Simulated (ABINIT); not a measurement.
Runs of ABINIT 10.8.3 (patched build) on Ge2Mo. The structure is tetragonal, space group I4/mmm (No. 139). Conventional cell: a = 3.320 Å, b = 3.320 Å, c = 8.186 Å, α = 90.00°, β = 90.00°, γ = 90.00°. Mo (site symmetry 4/mmm) has 10 Ge at 2.70 to 2.77 Å as nearest neighbours. Around Ge (site symmetry 4mm) lie 5 Ge at 2.65 to 2.76 Å and 5 Mo at 2.70 to 2.77 Å. The cell comes from a database or a generator and needn't be the stable form of this composition.

| task | level | potentials or basis | cell | k mesh | cutoff (eV) | cell freedom (optcell) | optimiser (ionmov) | cutoff smearing ecutsm (Ha) | force stop (Ha/bohr) | bands in the sums | gap on the mesh (eV) | pressure (GPa) | relaxed volume (Å³/atom) | largest force (eV/Å) |
| --- | --- | --- | --- | --- | --- | --- | --- | --- | --- | --- | --- | --- | --- | --- |
| relaxation of cell and atoms | LDA | PseudoDojo NC SR LDA v0.4.1 standard | relaxed | 8 × 8 × 8 | 1088 | 2 | 2 | 0.5 | 2e-05 | - | none | 0.0 | 14.55 | - |
| relaxation of cell and atoms | PBEsol | PseudoDojo NC SR PBEsol v0.4.1 standard | relaxed | 8 × 8 × 8 | 1088 | 2 | 2 | 0.5 | 2e-05 | - | none | 0.0 | (b) | - |
| optical spectrum | LDA | PseudoDojo NC SR LDA v0.4.1 standard | cell relaxed at zero pressure by an earlier run | 12 × 12 × 12 | 1088 | - | - | 0.5 | - | 27 | none | (a) | - | 0.03 |
| single point | LDA | PseudoDojo NC SR LDA v0.4.1 standard | cell relaxed | 8 × 8 × 8 | 1088 | - | - | - | - | - | none | 0.0 | - | - |
| single point | PBEsol | PseudoDojo NC SR PBEsol v0.4.1 standard | cell relaxed | 8 × 8 × 8 | 1088 | - | - | - | - | - | none | 0.0 | - | - |
| single point | LDA | PseudoDojo NC SR LDA v0.4.1 standard | as given | 8 × 8 × 8 | 952 | - | - | - | - | - | none | - | - | 0.04 |

Alike in all rows: no spin polarisation; smearing fermi-dirac 0.05 eV.

Q: Estimate the missing entries.

A: (a) 0.1; (b) 14.85.

Caveats: the intraband (Drude) term is left out (some runs); spectra need much finer meshes, so this one isn't converged (some runs); independent-particle spectra lack excitons (some runs).

A k mesh can miss the band edges, and the runs leave out spin-orbit coupling on Ge, Mo.

A gap of «none» marks a metal or a gap under the smearing width.

Cost: 6 timed runs behind this (inputs of 3 atoms) took 32 s to 13 min of wall time each (median 3.8 min), on 4 MPI ranks of AMD EPYC 9R45 (Zen 5) or Arm Neoverse V2. For example: LDA single point (2 runs), 32 to 68 s each; PBEsol single point, 66 s; PBEsol cell relaxation, 9.5 min; LDA cell relaxation, 13 min. Launch command of the longest: `mpirun --bind-to none -np 4 abinit run.abi > log 2>&1`. Each time covers all that its run computed. The hosts were shared with other jobs.
